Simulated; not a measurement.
# TaRu: moving Ru off its site

TaRu, P4/mmm, a = 3.053 Å, c = 3.389 Å (as given, not relaxed at this level: -1.3 GPa). The structure is a COD entry; whether it is the stable form wasn't checked. The program: r2SCAN, PAW, 500 eV, Γ-centred 16×16×14 mesh on 2 atoms, Gaussian smearing 0.15 eV; no spin polarisation.

```
Ta Ru
1.0
     3.05300    0.00000    0.00000
     0.00000    3.05300    0.00000
     0.00000    0.00000    3.38900
Ta Ru
1 1
Direct
  0.50000 0.50000 0.50000
  0.00000 0.00000 0.00000
```

Atom 2 (Ru) moves by x along the unit vector (0.707, -0.707, 0.000), with its periodic images; all else is held. y is the free energy of the cell over the start, F the force along the path summed over the moved atoms. Symmetry makes y even in x.

```tsv
x (Å)	y (meV)	F (eV/Å)
-0.5000	?	?
-0.2500	179.3	1.50
0.0000	0.0	0.00
0.0625	10.7	-0.34
0.1250	43.2	-0.70
0.1875	98.7	-1.08
0.3125	285.5	-1.90
0.3750	415.2	-2.24
0.4375	565.6	-2.60
```

Fit y = c2 x² + c4 x⁴ to the energies of the other rows, give the force constant, and predict energy and force of the missing row.

Least squares on the rows shown. y = 2857.0 x² + 551.13 x⁴. The force constant is 2 c2 = 5.71 eV/Å² (for all images moving together, not for a lone atom). The force −dy/dx at the missing row is 3.13 eV/Å (computed 3.20). With a term in x⁶ added, the coefficient of x² becomes 2725, 5 % less, which shows how far this figure hangs on the form. At x = -0.5000 the fit asked for gives 748.7 meV. The run gave 745.4 meV, so the fit is 3.3 meV too high, within twice the rms miss on the fitted rows (1.7 meV).

Spin–orbit coupling is left out, which can shift energies with elements as heavy as these.

Time and hardware: 8 of the runs behind this (r2SCAN single point; inputs of 2 atoms) took 41 to 57 s of wall time each (median 45 s), on one thread of Intel Xeon Platinum 8488C (Sapphire Rapids). Launch command: `dft run input.yaml --threads 1 --pin off --max-ram 2560MiB --backend cpu --events-out ev --progress --plain --runs-dir out`. The hosts were shared, so the times are rough. The program was a development build.
